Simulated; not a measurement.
Density of states of Li3Sb (Fm-3m, a = 6.545 Å, b = 6.545 Å, c = 6.545 Å, α = 90.00°, β = 90.00°, γ = 90.00°), in states per eV and primitive cell, averaged over bins of 0.4 eV. The calculation used DFT r2SCAN, scalar-relativistic, plane waves, PAW.

Settings: cutoff 500 eV, Γ-centred mesh 8×8×8 on the computed 4-atom cell, Gaussian smearing of 0.02 eV; no spin polarisation.

The cell is relaxed at this level. The states (both spins) are summed by tetrahedra on a 12×12×12 mesh at the self-consistent density. Energies are bin centres; the table starts no lower than −8 eV and ends at 6 eV, or lower where the solved bands end.

The gap is 1.10 eV at this level, with the zero inside it.

```tsv
E − E_F (eV)	total	Sb 5p	Li 2s	Sb 5s	Li 1s
-4.35	0.55	0.33	0.20	0.01	0.01
-3.95	2.41	1.59	0.69	0.06	0.04
-3.55	1.22	0.85	0.27	0.06	0.02
-3.15	1.53	1.16	0.26	0.05	0.01
-2.75	2.09	1.71	0.24	0.04	0.01
-2.35	2.09	1.78	0.17	0.03	0.00
-1.95	1.88	1.63	0.10	0.02	0.00
-1.55	1.64	1.47	0.05	0.01	0.00
-1.15	1.10	1.02	0.02	0.01	0.00
-0.75	0.48	0.46	0.00	0.00	0.00
-0.35	0.00	0.00	0.00	0.00	0.00
0.05	0.00	0.00	0.00	0.00	0.00
0.45	0.00	0.00	0.00	0.00	0.00
0.85	0.20	0.01	0.16	0.01	0.00
1.25	0.44	0.03	0.31	0.03	0.00
1.65	0.78	0.05	0.49	0.04	0.01
2.05	1.73	0.07	0.79	0.08	0.02
2.45	2.05	0.07	0.68	0.14	0.02
2.85	2.05	0.09	0.64	0.14	0.02
3.25	2.17	0.14	0.82	0.05	0.02
3.65	2.04	0.16	0.72	0.06	0.02
4.05	1.51	0.12	0.42	0.05	0.01
4.45	1.74	0.15	0.46	0.04	0.01
4.85	1.73	0.16	0.46	0.04	0.01
5.25	1.54	0.14	0.34	0.03	0.01
5.65	2.01	0.19	0.49	0.03	0.01
```

The columns after the total are the Löwdin projections on the occupied valence shells of the potentials. The rest of the total lies in shells that are empty in the free atom, which aren't projected, and between the atoms.

Spin-orbit coupling is left out, which matters for the bands of heavy elements.

Cost: 1 run of about 1.6 core-minutes, on AMD EPYC (Zen 3) (shared hosts).